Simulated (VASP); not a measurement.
Crystal: In2Au.

```
CELL_PARAMETERS angstrom
0.00000 3.25100 3.25100
3.25100 0.00000 3.25100
3.25100 3.25100 0.00000
ATOMIC_POSITIONS crystal
Au 0.00000 0.00000 0.00000
In 0.75000 0.75000 0.75000
In 0.25000 0.25000 0.25000
```

| Property | Result |
| --- | --- |
| Program | VASP 6.6.1 |
| Task | relaxation of cell and atoms |
| Functional | RPBE |
| Potentials or basis | VASP PAW PBE potentials, release 64 (Au, In_d) |
| Cutoff | 600 eV |
| k mesh | 7 × 7 × 7 |
| Occupations | fermi-dirac, width 0.05 eV |
| Spin | no spin polarisation |

At the start: pressure 8.4 GPa; volume 22.91 Å³/atom.

**Question.** How do energy, volume and symmetry change on relaxing?

**Answer.** Over 17 steps the energy falls by 75.8 meV/atom and the volume is 26.13 Å³/atom (+14.1 %); space group Fm-3m (No. 225, to 0.05 Å).

The path:
| step | energy change (eV) | largest force (eV/Å) | pressure (GPa) | volume (Å³) |
| --- | --- | --- | --- | --- |
| 1 | 0.0000 | 0.0000 | 8.36 | 68.72 |
| 2 | -0.2133 | 0.0000 | -1.50 | 81.30 |
| 3 | -0.2275 | 0.0000 | -0.07 | 78.45 |
| 4 | -0.2274 | 0.0000 | 0.10 | 78.25 |
| 5 | -0.2274 | 0.0000 | 0.12 | 78.25 |
| 6 | -0.2274 | 0.0000 | 0.11 | 78.26 |
| 7 | -0.2274 | 0.0000 | 0.11 | 78.26 |
| 8 | -0.2274 | 0.0000 | 0.11 | 78.26 |
| 9 | -0.2274 | 0.0000 | 0.11 | 78.26 |
| 10 | -0.2274 | 0.0000 | 0.11 | 78.26 |
| 11 | -0.2274 | 0.0000 | 0.11 | 78.26 |
| 12 | -0.2274 | 0.0000 | 0.12 | 78.26 |
| 13 | -0.2274 | 0.0000 | 0.10 | 78.26 |
| 14 | -0.2275 | 0.0000 | 0.10 | 78.27 |
| 15 | -0.2275 | 0.0000 | 0.10 | 78.29 |
| 16 | -0.2275 | 0.0000 | 0.08 | 78.32 |
| 17 | -0.2275 | 0.0000 | 0.03 | 78.39 |

Final structure:
```xyz
3
Lattice="0.0000 3.3969 3.3969 3.3969 0.0000 3.3969 3.3969 3.3969 0.0000" Properties=species:S:1:pos:R:3 pbc="T T T"
Au    3.3969    3.3969    0.0000
In    5.0953    5.0953    5.0953
In    1.6984    1.6984    1.6984
```

Caveat: the PAW data sets were made with another functional, which shifts forces and pressure a little; the volume moved by +14 % from the deposited cell, more than functionals usually miss.

The RPBE cell relaxation behind this (3 atoms in its input) took 5.1 min of wall time on one MPI rank of Intel Xeon Platinum 8488C (Sapphire Rapids). The command was `mpirun -np 1 vasp_std > vasp.out`. The host was shared with other jobs.
